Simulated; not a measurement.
Crystal: EuNi2As2.

```
Eu As Ni
1.0
    -2.04372    2.04372    5.06339
     2.04372   -2.04372    5.06339
     2.04372    2.04372   -5.06339
Eu As Ni
1 2 2
Direct
  0.00000 0.00000 0.00000
  0.36460 0.36460 0.00000
  0.63540 0.63540 0.00000
  0.25000 0.75000 0.50000
  0.75000 0.25000 0.50000
```

The cell is a database's computed one.

Base run:

| Item | Value |
| --- | --- |
| Program | unnamed code |
| Functional | PBEsol |
| Potentials or basis | built-in PAW |
| Cutoff | 420 eV |
| Density cutoff | 1680 eV |
| k mesh | 9 × 9 × 9 |
| Occupations | fermi-dirac, width 0.05 eV |
| Spin | collinear spin, ferromagnetic start |
| Starting moments | [7.0, 0.0, 0.0, 1.0, 1.0] μB |

Its results: band gap on the k mesh none (metal or under the smearing width); pressure -3.7 GPa; net moment 6.81 μB per cell; site moments Eu +6.66; As -0.01; Ni -0.00 μB; largest force 0.118 eV/Å.

Task: The run is repeated on the same cell with these changes: functional from PBEsol to BLYP. What comes out?

Result: Band gap on the k mesh none (metal or under the smearing width); pressure 8.7 GPa; net moment 6.82 μB per cell; site moments Eu +6.69; As -0.01; Ni +0.00 μB; largest force 0.370 eV/Å.

BLYP binds less tightly than PBEsol, so the same cell stands under more pressure.

Caveats: spin-orbit coupling is left out, which moves the levels of the heavy elements; without U or exact exchange the f levels are misplaced, which can close gaps and shift moments and volumes; the PAW data sets come from PBE, with cores solved anew for the run's functional, which leaves a small shift of forces and pressure; the potentials were made for another functional, which shifts forces and pressure (some runs).

Not every run made on this cell is shown here.

Wall time of the runs with 5 atoms in the input: PBEsol single point, 47 s on 2 threads of Arm Neoverse V2; BLYP band structure, 62 s on 2 threads of Intel Xeon Platinum 8175M (Skylake/Cascade Lake). Launch command: `dft run input.yaml --threads 2 --pin off --max-ram 5632MiB --backend cpu --events-out ev --progress --plain --runs-dir out`. This isn't a like-for-like benchmark. The hosts were shared, so the times are rough. The program was a development build.
